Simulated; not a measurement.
## Mg2TeS: Te jump into a vacancy

Method: DFT PBE, scalar-relativistic, plane waves, PAW. Cutoff 420 eV, Γ-centred 3×3×4 k-points, Gaussian smearing of 0.05 eV. No spin polarisation.

The perfect supercell:

```
CELL_PARAMETERS angstrom
4.30122 -7.44994 0.00000
-4.30122 -7.44994 0.00000
0.00000 -4.96663 -7.08743
ATOMIC_POSITIONS crystal
Mg 0.49076 0.49076 0.02771
Mg 0.99076 0.49076 0.02771
Mg 0.49076 0.99076 0.02771
Mg 0.99076 0.99076 0.02771
Mg 0.01033 0.01033 0.46902
Mg 0.51033 0.01033 0.46902
Mg 0.01033 0.51033 0.46902
Mg 0.51033 0.51033 0.46902
Te 0.62274 0.62274 0.63177
Te 0.12274 0.62274 0.63177
Te 0.62274 0.12274 0.63177
Te 0.12274 0.12274 0.63177
S 0.12617 0.12617 0.12150
S 0.62617 0.12617 0.12150
S 0.12617 0.62617 0.12150
S 0.62617 0.62617 0.12150
```

Atom 9 (Te) is removed, leaving a vacancy without charge, and atom 10 jumps 4.30 Å into it. The vacancy and the half-way point are each relaxed at fixed cell, keeping their symmetry. The supercell is small, and one in 4 of its Te atoms is missing. It repeats after two jumps, so the jumping atom has a vacancy on both sides, which can shift the barrier from that beside a lone vacancy.

(1) How high does the half-way point lie?

## Answers

(1) Symmetry doesn't hold the atom half-way in this supercell: it slides off along the path as the atoms relax and falls back to its own site, so this start gives no barrier.

Cost: 2 runs of about 76 core-minutes in all, on Arm Neoverse N1 (shared hosts).